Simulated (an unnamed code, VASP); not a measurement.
# Cu, level by level in two programs

```
Cu
1.0
     0.00000    1.79537    1.79537
     1.79537    0.00000    1.79537
     1.79537    1.79537    0.00000
Cu
1
Cartesian
  0.0000 0.0000 0.0000
```

Change from the starting cell: volume scaled by 0.98.

Single points on this cell with VASP 6.6.1 and the unnamed code. Each row is one pair of runs. Alike in all rows: spin: off; k mesh: 13 × 13 × 13; smearing: fermi-dirac, width 0.05 eV; VASP's potentials, cutoff: VASP PAW PBE potentials, release 64 (Cu), 520 eV.

| level | unnamed code's potentials, cutoff | gap on the k mesh at the Fermi level (eV), VASP | gap on the k mesh at the Fermi level (eV), the unnamed code | pressure (GPa), VASP | pressure (GPa), the unnamed code |
| --- | --- | --- | --- | --- | --- |
| PBE | unnamed-code PAW, 420 eV | none | none | 5.4 | 4.9 |
| PBE | SSSP precision PAW, 1225 eV | none | none | 5.4 | 4.9 |
| PBE | unnamed-code PAW polarizable, 420 eV | none | none | 5.4 | 4.9 |
| PBE | SPMS NC, 952 eV | none | none | 5.4 | 5.0 |
| PBE | PseudoDojo stringent (PBE files), 1415 eV | none | none | 5.4 | 4.7 |
| PBE | unnamed-code PAW earlier set, 700 eV | none | none | 5.4 | 4.8 |
| PBE | SSSP efficiency PAW, 1225 eV | none | none | 5.4 | 4.9 |
| PBE | JTH PAW, 1350 eV | none | none | 5.4 | 4.7 |

Pressure (GPa): the two programs differ by at most 0.71.

A gap of «none» marks a metal or a gap that the smearing closes.

Caveats: the pressure holds a Pulay correction of +0.6 GPa for the finite cutoff (unnamed code).

Wall times: PBE single point in the unnamed code (8 runs), 0.49 to 1.7 s each on 1 to 2 threads. They ran on various AMD EPYC, Arm Neoverse and Intel Xeon processors. Each time covers all that its run computed. The hosts were shared, so the times are rough. The unnamed code was a development build.
